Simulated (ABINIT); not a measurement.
# SiF4 (P1) in ABINIT: convergence with k mesh

Aim: find how far k mesh must go before the results for SiF4 settle, at BLYP. This setting moves, with any that are tied to it; all else stays.

Program: ABINIT 10.8.3 (patched build). These are calculated values, not measurements. Logs are shortened: lines on timing, memory, paths and dates and some standing lists are left out, and cuts for length are marked. The log counts tension as positive stress, the text compression.

## (1) The cell of the first run

The typed cell holds 10 atoms: a = 4.685 Å, b = 4.685 Å, c = 7.651 Å, α = 90.00°, β = 90.00°, γ = 109.47°.

The cell isn't the ideal one: atoms moved 0.5 Å in one direction.

## (2) With k mesh 1 × 1 × 1

Contents of run.abi:

```
pp_dirpath "./"
pseudos "Si.GGA_PBE-JTH.xml, F.GGA_PBE-JTH.xml"

acell 3*1.0 Angstrom
rprim
    -2.7050000000     2.7050000000     2.7050000000
     2.7050000000    -2.7050000000     2.7050000000
     5.4100000000     5.4100000000     0.0000000000
ntypat 2
znucl 14 9
natom 10
typat 1 1 2 2 2 2 2 2 2 2
xred
     0.9240857800     0.0007342500     0.9763758400
     0.4240857800     0.5007342500     0.4763758400
     0.1909785500     0.1718164400     0.1779060400
     0.6909785500     0.6718164400     0.6779060400
     0.6749785500     0.9998164400     0.0059060400
     0.1749785500     0.4998164400     0.5059060400
     0.6909785500     0.6718164400     0.3339060400
     0.1909785500     0.1718164400     0.8339060400
     0.0189785500     0.6558164400     0.0059060400
     0.5189785500     0.1558164400     0.5059060400
chkprim 0
chksymtnons 0
tolsym 1.0e-6

ecut 625.861884 eV
pawecutdg 45.0
pawxcdev 0
pawovlp -1

kptopt 1
ngkpt 1 1 1
nshiftk 1
shiftk 0.0 0.0 0.0

ixc -106131

nband 39
occopt 7
tsmear 0.05 eV

nstep 100
tolvrs 1.0e-9

iomode 3
prtwf 0
prtden 0
prteig 0
prtebands 0
prtvol 2
```

Potentials or basis: JTH PAW PBE v2.0.

Run with:

```bash
abinit run.abi > log 2>&1
```

Wall time 36 s (1 thread of Arm Neoverse V1, shared host); peak memory 0.17 GiB.

Results (log left out):

| Item | Value |
| --- | --- |
| Free energy | -5527.3761 eV |
| Pressure | 21.7 GPa |
| Largest force | 48.483 eV/Å |
| Band gap on the k mesh | 4.62 eV |

## (3) With k mesh 2 × 2 × 1

run.abi, as its differences from that of step 2:

```diff
@@ -33,3 +33,3 @@
 kptopt 1
-ngkpt 1 1 1
+ngkpt 2 2 1
 nshiftk 1
```

Potentials or basis: JTH PAW PBE v2.0.

Run with:

```bash
mpirun --bind-to none -np 4 abinit run.abi > log 2>&1
```

Run time: 20 s. Hardware: 4 MPI ranks of Arm Neoverse V1, shared host; peak memory 0.6 GiB.

Results (log left out):

* Free energy: -5527.5995 eV
* Pressure: 21.5 GPa
* Largest force: 48.442 eV/Å
* Band gap on the k mesh: 4.58 eV

## (4) With k mesh 3 × 3 × 2

run.abi, as its differences from that of step 3:

```diff
@@ -33,3 +33,3 @@
 kptopt 1
-ngkpt 2 2 1
+ngkpt 3 3 2
 nshiftk 1
```

Run with:

```bash
mpirun --bind-to none -np 4 abinit run.abi > log 2>&1
```

Wall time 58 s (4 MPI ranks of Arm Neoverse V1, shared host); peak memory 0.64 GiB.

Results (log left out):

```
Free energy            : -5527.6277 eV
Pressure               : 21.5 GPa
Largest force          : 48.425 eV/Å
Band gap on the k mesh : 4.61 eV
```

## (5) With k mesh 4 × 4 × 2

run.abi, as its differences from that of step 4:

```diff
@@ -33,3 +33,3 @@
 kptopt 1
-ngkpt 3 3 2
+ngkpt 4 4 2
 nshiftk 1
```

Run with:

```bash
mpirun --bind-to none -np 4 abinit run.abi > log 2>&1
```

Wall time 75 s (4 MPI ranks of Arm Neoverse V1, shared host); peak memory 0.64 GiB.

Results (log left out):

| Quantity | Value |
| --- | --- |
| Free energy | -5527.6281 eV |
| Pressure | 21.5 GPa |
| Largest force | 48.425 eV/Å |
| Band gap on the k mesh | 4.59 eV |

## (6) With k mesh 5 × 5 × 2

run.abi, as its differences from that of step 5:

```diff
@@ -33,3 +33,3 @@
 kptopt 1
-ngkpt 4 4 2
+ngkpt 5 5 2
 nshiftk 1
```

Potentials or basis: JTH PAW PBE v2.0.

Run with:

```bash
mpirun --bind-to none -np 4 abinit run.abi > log 2>&1
```

It took 2 min on 4 MPI ranks of Arm Neoverse V1, shared host; peak memory 0.68 GiB.

Results (log left out):

* Free energy: -5527.6279 eV
* Pressure: 21.5 GPa
* Largest force: 48.425 eV/Å
* Band gap on the k mesh: 4.60 eV

## (7) With k mesh 6 × 6 × 3

run.abi, as its differences from that of step 6:

```diff
@@ -33,3 +33,3 @@
 kptopt 1
-ngkpt 5 5 2
+ngkpt 6 6 3
 nshiftk 1
```

Potentials or basis: JTH PAW PBE v2.0.

Run with:

```bash
mpirun --bind-to none -np 4 abinit run.abi > log 2>&1
```

run.abo:

```text
.Version 10.8.3 of ABINIT
 Symmetries : the unit cell is not primitive
================================================================================
 Values of the parameters that define the memory need of the present run
     intxc =       0    ionmov =       0      iscf =      17    lmnmax =       8
     lnmax =       4     mgfft =      64  mpssoang =       2    mqgrid =    4366
     natom =      10  nloc_mem =       2    nspden =       1   nspinor =       1
    nsppol =       1      nsym =       2    n1xccc =       1    ntypat =       2
    occopt =       7   xclevel =       2
       mpw =        5653          nfft =      102400          nkpt =          56
Pmy_natom=         3
 PAW method is used; the additional fine FFT grid is defined by:
   mgfftf=        90    nfftf =    262440
================================================================================
================================================================================

--------------------------------------------------------------------------------
------------- Echo of variables that govern the present computation ------------
--------------------------------------------------------------------------------
 -outvars: echo values of preprocessed input variables --------
            acell      1.8897261259E+00  1.8897261259E+00  1.8897261259E+00 Bohr
              amu      2.80855000E+01  1.89984032E+01
          chkprim           0
      chksymtnons           0
             ecut      2.30000000E+01 Hartree
              ixc     -106131
         kptrlatt        6    0    0      0    6    0      0    0    3
          kptrlen      4.33742906E+01
            natom          10
            nband          39
            ngfft          40      40      64
[... 1328 lines left out ...]
- sigma(1 1)= -3.87114054E+01  sigma(3 2)= -2.24528235E+01
- sigma(2 2)= -3.99081142E+00  sigma(3 1)=  4.34511316E+01
- sigma(3 3)= -2.16829692E+01  sigma(2 1)=  2.96676451E+01

== END DATASET(S) ==============================================================
================================================================================

 -outvars: echo values of variables after computation  --------
            acell      1.8897261259E+00  1.8897261259E+00  1.8897261259E+00 Bohr
           etotal     -2.0313657748E+02
            fcart     -6.2140488412E-01  4.7399871083E-01  5.2536064668E-01
                      -6.2140488412E-01  4.7399871083E-01  5.2536064668E-01
                      -1.3681016837E-02 -4.5986528909E-02 -3.6481056638E-02
                      -1.3681016837E-02 -4.5986528909E-02 -3.6481056638E-02
                       5.6479729308E-01 -3.6324055376E-01 -4.6529971230E-01
                       5.6479729308E-01 -3.6324055376E-01 -4.6529971230E-01
                       3.0166885788E-02 -5.1537442492E-03 -3.6733336053E-02
                       3.0166885788E-02 -5.1537442492E-03 -3.6733336053E-02
                       4.0121722089E-02 -5.9617883916E-02  1.3153458312E-02
                       4.0121722089E-02 -5.9617883916E-02  1.3153458312E-02
            rprim     -2.7050000000E+00  2.7050000000E+00  2.7050000000E+00
                       2.7050000000E+00 -2.7050000000E+00  2.7050000000E+00
                       5.4100000000E+00  5.4100000000E+00  0.0000000000E+00
           strten     -1.3157739256E-03 -1.3564492309E-04 -7.3698914256E-04
                      -7.6315595787E-04  1.4768739451E-03  1.0083827618E-03
           xangst      2.7845274058E+00  7.7798591831E+00  2.5016381812E+00
                       2.7845274058E+00  2.3698591830E+00  2.5016381812E+00
                       9.1063816885E-01  1.0143051839E+00  9.8136044795E-01
                       3.6156381688E+00  3.7193051839E+00  3.6863604479E+00
                       9.1063816885E-01 -8.4673481605E-01  4.5303204479E+00
                       3.6156381688E+00  1.8582651839E+00  1.8253204480E+00
                       1.7545981688E+00  1.8582651839E+00  3.6863604479E+00
                       4.4595981689E+00  4.5632651840E+00  9.8136044795E-01
                       1.7545981688E+00 -1.6906948160E+00  1.8253204479E+00
                       1.7545981688E+00  3.7193051839E+00  1.8253204480E+00
             xred      9.2408578000E-01  7.3425000000E-04  9.7637584000E-01
                       4.2408578000E-01  5.0073425000E-01  4.7637584000E-01
                       1.9097855000E-01  1.7181644000E-01  1.7790604000E-01
                       6.9097855000E-01  6.7181644000E-01  6.7790604000E-01
                       6.7497855000E-01  9.9981644000E-01  5.9060400000E-03
                       1.7497855000E-01  4.9981644000E-01  5.0590604000E-01
                       6.9097855000E-01  6.7181644000E-01  3.3390604000E-01
                       1.9097855000E-01  1.7181644000E-01  8.3390604000E-01
                       1.8978550000E-02  6.5581644000E-01  5.9060400000E-03
                       5.1897855000E-01  1.5581644000E-01  5.0590604000E-01
 Calculation completed.
```

It took 3.8 min on 4 MPI ranks of Arm Neoverse V1, shared host; peak memory 0.8 GiB.

Results:

```yaml
Free_energy: -5527.6279 eV
Pressure: 21.5 GPa
Largest_force: 48.425 eV/Å
Band_gap_on_the_k_mesh: 4.59 eV
```

## (8) Result

| k mesh | energy less the tightest run, at zero smearing (meV/atom) | pressure (GPa) | largest force (eV/Å) | gap on the mesh (eV) | SCF cycles | CPU time (s) |
| --- | --- | --- | --- | --- | --- | --- |
| 1 × 1 × 1 | 25.17 | 21.67 | 48.483 | 4.616 | 18 | 36 |
| 2 × 2 × 1 | 2.83 | 21.51 | 48.442 | 4.581 | 18 | 81 |
| 3 × 3 × 2 | 0.02 | 21.46 | 48.425 | 4.607 | 18 | 230 |
| 4 × 4 × 2 | -0.02 | 21.46 | 48.425 | 4.588 | 18 | 300 |
| 5 × 5 × 2 | 0.00 | 21.46 | 48.425 | 4.595 | 18 | 470 |
| 6 × 6 × 3 | 0.00 | 21.46 | 48.425 | 4.588 | 18 | 900 |

Against the tightest run, the energy stays within 1 meV/atom from 3 × 3 × 2 on; the pressure stays within 0.1 GPa from 2 × 2 × 1 on; the largest force stays within 0.005 eV/Å from 3 × 3 × 2 on; the gap on the mesh stays within 0.01 eV from 4 × 4 × 2 on. Meshes of other sizes hit other points, so gaps and Fermi surfaces needn't settle smoothly. The tightest run that finished is the yardstick and may itself not be fully converged.

Caveats: the atomic spheres overlap; so large a pressure means that the cell lies far from this level's equilibrium, or that cutoff or potentials fall short; the potentials were made for another functional, which shifts forces and pressure; an odd mesh through Γ misses points on the zone boundary, where band edges often lie.
